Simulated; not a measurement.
## ZnSe2: from supercell energies to defect levels (Zn interstitial)

Computed with an electronic-structure code, DFT PBE, scalar-relativistic, plane waves, PAW. Settings: 420 eV cutoff, 2×2×2 k-mesh, shifted by half a step, Gaussian smearing of 0.01 eV, collinear spin in charge +1 alone.

Host crystal, relaxed:

```
Zn Se
1.0
     6.36406    0.00000    0.00000
     0.00000    6.36406    0.00000
     0.00000    0.00000    6.36406
Zn Se
4 8
Direct
  0.50000 0.50000 0.00000
  0.50000 0.00000 0.50000
  0.00000 0.50000 0.50000
  0.00000 0.00000 0.00000
  0.10862 0.89138 0.39138
  0.89138 0.39138 0.10862
  0.39138 0.10862 0.89138
  0.60862 0.60862 0.60862
  0.89138 0.10862 0.60862
  0.10862 0.60862 0.89138
  0.60862 0.89138 0.10862
  0.39138 0.39138 0.39138
```

The Zn interstitial was set at (0.143, 0.214, 0.250) of the host cell, in a supercell of 48 sites (1031 Å³), relaxed at fixed cell in each charge q. In charges +2, +1, 0 some atom moved by up to 1.5 Å, so the relaxed defect can differ in kind from the start: near the site, 1 Se at 2.14 Å, 1 Se at 2.15 Å, 1 Se at 2.25 Å, 1 Zn at 2.28 Å became 3 Se at 2.44 Å, 1 Se at 2.54 Å (charge +2); 4 Se at 2.46 Å (charge +1); 1 Se at 2.45 Å, 3 Se at 2.46 Å (charge 0). The host's Kohn–Sham gap is 0.72 eV and its static dielectric constant 25.6 (mean). For each charge: the supercell's free energy over the neutral one with q electrons exchanged at the valence band top, F(q) − F(0) + qE_v; the image-charge term; and the term that aligns the potential far from the defect with the host's.

```csv
q,F(q) − F(0) + qE_v (eV),image charge (eV),alignment (eV)
+2,-0.184,0.321,0.195
+1,-0.124,0.080,0.120
0,0.000,0.000,0.000
```

Add the terms and find the levels between neighbouring charges, ε(q/q′) = [A(q′) − A(q)]/(q − q′), with and without the two corrections.

A(q): 0.332 eV for +2, 0.076 eV for +1, 0.000 eV for 0.
```tsv
level	corrected (eV over E_v)	uncorrected (eV)
(+2/+1)	-0.26	0.06
(+1/0)	-0.08	0.12
```

As a check, a point charge in a simple cubic cell of this volume has q²αe²/(2εL) = 0.079 q² eV (e² = 14.40 eV Å, α = 2.837, L = 10.10 Å); the shape of the real cell can change it somewhat. The term grows as q², so it pushes donor levels down and acceptor levels up.

Which of these charges is lowest with the Fermi level at the valence band top, at mid-gap and at the conduction band bottom?

The line A(q) + qE_F that lies lowest gives the charge: 0 at E_F = 0.00 eV, 0 at E_F = 0.36 eV, 0 at E_F = 0.72 eV. (+2/+1) and (+1/0) fall outside this Kohn–Sham gap, so the change of charge isn't reached within it; the real gap is usually wider and may hold a localised level, while a level that comes from a carrier in the host's bands only marks the band edge and moves with it. In charge +2, +1 the cell has partly filled levels, from a carrier spread over the host's bands, a defect level that the small cell broadens into a band, or a degenerate defect level that the symmetric start can't split, so the levels beside it are doubtful. In charge +2 the extra carrier may sit in the host's bands, sampled away from their edge; a term of -0.33 eV would put the level beside it at that edge (it also undoes corrections that don't apply to a spread carrier) and isn't included above. In charge +1 the extra carrier may sit in the host's bands, sampled away from their edge; a term of -0.08 eV would put the level beside it at that edge (it also undoes corrections that don't apply to a spread carrier) and isn't included above. Charges beyond those computed could lie lower near the band edges.

The neutral defect forms at 0.57 eV with atoms taken from and returned to the elements. What are the formation energies at those three Fermi levels, and what share of sites would hold the defect at 1200 K with E_F at mid-gap, if the host still stood at that temperature?

E_f = E_f(0) + A(q) + qE_F = 0.57, 0.57, 0.57 eV. In the dilute limit the share is exp(−E_f/k_BT) = exp(−0.567/0.1034) = 4.1×10⁻³, leaving out degeneracy and vibrational entropy. This is the Zn-rich limit; a poorer supply of Zn, or a competing compound of it, raises E_f. The small cell and the narrow Kohn–Sham gap leave errors of tenths of an eV or more, which change the share by orders of magnitude.

Among the charges computed, the neutral interstitial is lowest at all three Fermi levels, so the calculation gives no support for the shallow double donor one might expect from an extra Zn atom. The likely reason lies in the anion. Pyrite-type ZnSe2 contains Se–Se pairs, formally Se2 with charge 2−, whose empty σ* orbitals can take up the two Zn 4s electrons. Filling such an orbital breaks the pair into two selenide ions, leaving Zn(II) with a closed d shell and no loosely bound electrons. The large relaxation and the neutral defect's Zn–Se distances of 2.45 to 2.46 Å, typical of ZnSe, fit this picture of local reduction. Ionising the defect would then mean taking electrons from Se-derived valence states, in keeping with the host-band carriers found in the positive charges. The positive formation energy against elemental Zn probably reflects the strain of fitting a selenide-like fragment into the pyrite lattice. Se–Se distances around the relaxed defect would be needed to confirm that a pair has broken.

Timing: 6 of the runs behind this (inputs of 2 to 49 atoms) needed 9.8 s to 16 min of wall time each (median 3.4 min), on 1 to 4 threads of Arm Neoverse V1 or Intel Xeon Platinum 8375C (Ice Lake), where recorded. For example: PBE single point (48 atoms), 33 s on 4 threads; PBE relaxation (3 runs, 49 atoms), 6.2 to 16 min each on 4 threads. Launch command of the longest: `dft run input.yaml --threads 4 --pin off --max-ram 10240MiB --backend cpu --events-out ev --progress --plain --runs-dir out`. Each time covers all that its run computed. Some machines were shared, and the program was a development build.
